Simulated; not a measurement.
# GaCo: the effect of fixed moment

GaCo:

```
Ga Co
1.0
     2.87800    0.00000    0.00000
     0.00000    2.87800    0.00000
     0.00000    0.00000    2.87800
Ga Co
1 1
Direct
  0.50000 0.50000 0.50000
  0.00000 0.00000 0.00000
```

Alike in all runs:

```yaml
Program: an electronic-structure code
Task: single point
Functional: PBE
Potentials_or_basis: built-in PAW
Cutoff: "420 eV (not typed: the program's choice for these potentials)"
k_mesh: 8 × 8 × 8
Occupations: fermi-dirac, width 0.05 eV
```

```tsv
fixed moment	spin	starting moments	energy over the lowest run (meV/atom)	pressure (GPa)
0	collinear spin, program default start	-	0.0	0.8
0.5	collinear spin, ferromagnetic start	[0.0, 0.5] μB	18.2	2.3
1	collinear spin, ferromagnetic start	[0.0, 1.0] μB	79.6	5.4
1.5	collinear spin, ferromagnetic start	[0.0, 1.5] μB	214.3	10.0
2	collinear spin, ferromagnetic start	[0.0, 2.0] μB	457.9	17.1
2.5	collinear spin, ferromagnetic start	[0.0, 2.5] μB	?	?
3	collinear spin, ferromagnetic start	[0.0, 3.0] μB	1261.8	36.8
4	collinear spin, ferromagnetic start	[0.0, 4.0] μB	2478.2	56.8
```

What does the run with fixed moment 2.5 give?

Energy over the lowest run 814.7 meV/atom; pressure 27.1 GPa.

Worked out: A parabola through the other rows of the energy over the lowest run, of slope 804 meV/atom per unit of fixed moment there, gives 826.6 meV/atom, against the run's 814.7. A parabola through the other rows of the pressure, of slope 17.3 GPa per unit of fixed moment there, gives 25.3 GPa, against the run's 27.1.

Caveats: the total moment is fixed, so each spin has its own Fermi level; the thresholds are loose for stress; the pressure on the cell as given is tens of GPa (some runs).

Run times: 8 timed runs behind this (PBE single point; inputs of 2 atoms) took 1.7 to 2.6 s of wall time each (median 2.1 s), on 2 threads of AMD EPYC 7R43 (Zen 3). Launch command: `dft run input.yaml --threads 2 --pin off --max-ram 5632MiB --backend cpu --events-out ev --progress --plain --runs-dir out`. The hosts were shared, and the program was a development build.
